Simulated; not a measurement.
Crystal: NaH.

```
Na H
1.0
     0.00000    2.44000    2.44000
     2.44000    0.00000    2.44000
     2.44000    2.44000    0.00000
Na H
1 1
Direct
  0.00000 0.00000 0.00000
  0.50000 0.50000 0.50000
```

Base run:

| Quantity | Value |
| --- | --- |
| Program | unnamed code |
| Functional | PBEsol |
| Potentials or basis | all-electron LAPW, scalar-relativistic |
| Cutoff | 151 eV (chosen from the basis error) |
| Basis error allowed | 0.001 eV/atom |
| k mesh | 9 × 9 × 9 |
| Occupations | fermi-dirac, width 0.05 eV |
| Spin | no spin polarisation |

Its results: band gap on the k mesh 3.82 eV, indirect (least direct gap 4.55 eV); pressure -1.2 GPa.

Q: The run is repeated on the same cell with these changes: functional from PBEsol to r2SCAN. What comes out?

A: Band gap on the k mesh 4.61 eV, indirect (least direct gap 5.30 eV); pressure -1.2 GPa.

r2SCAN gives the wider gap, since meta-GGAs in the generalised Kohn-Sham scheme recover part of the derivative discontinuity.

Caveats: an odd mesh through Γ misses points on the zone boundary, where band edges often lie (some runs); the mesh misses the band edges, which the band path finds closer together (some runs).

Wall times with 2 atoms in the input: PBEsol single point, 2.6 s; r2SCAN band structure, 4.2 s. They ran on one thread of Arm Neoverse V1. Launch command: `dft run input.yaml --threads 1 --pin off --max-ram 3072MiB --backend cpu --events-out ev --progress --plain --runs-dir out`. Each time covers all that its run computed. The hosts were shared, and the program was a development build.
